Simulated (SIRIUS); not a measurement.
**SiRu in SIRIUS: convergence with density tol**

The system is SiRu.

```
CELL_PARAMETERS angstrom
2.91612 0.00000 0.00000
0.00000 2.91612 0.00000
0.00000 0.00000 2.91612
ATOMIC_POSITIONS crystal
Ru 0.96794 0.97775 0.98140
Si 0.49327 0.44177 0.46054
```

The cell comes from a database or a generator and needn't be the stable form of this composition.

The cell isn't the ideal one: atoms moved at random, drawn with an rms of 0.15 Å.

| Item | Value |
| --- | --- |
| Program | SIRIUS 7.10.0 |
| Task | single point |
| Functional | PBEsol |
| Potentials or basis | PseudoDojo 0.4 PBEsol stringent (scalar relativistic) |
| Cutoff | 1152 eV |
| Density cutoff | 4606 eV |
| k mesh | 5 × 5 × 5 |
| Occupations | fermi-dirac, width 0.05 eV |
| Spin | no spin polarisation |

These are the settings of the first run; the series varies density tol, with any setting tied to it.

Hardware: 1 thread of Arm Neoverse V1, with other jobs on the host.

```
density tol  energy less the tightest run, at zero smearing (meV/atom)  SCF cycles  CPU time (s)  peak memory (GiB)
       0.01                                                       0.00          16            54               0.44
      0.001                                                       0.00          16            54               0.44
     0.0001                                                       0.00          16            54               0.44
      1e-05                                                       0.00          16            54               0.44
      1e-06                                                       0.00          16            54               0.44
      1e-07                                                       0.00          16            54               0.44
```

Against the tightest run, the energy stays within 1 meV/atom from 0.01 on. The tightest run that finished is the yardstick and may itself not be fully converged.

Caveat, for the tightest run too: the k mesh is coarse (spacing up to 0.43 Å⁻¹), so the values aren't converged.
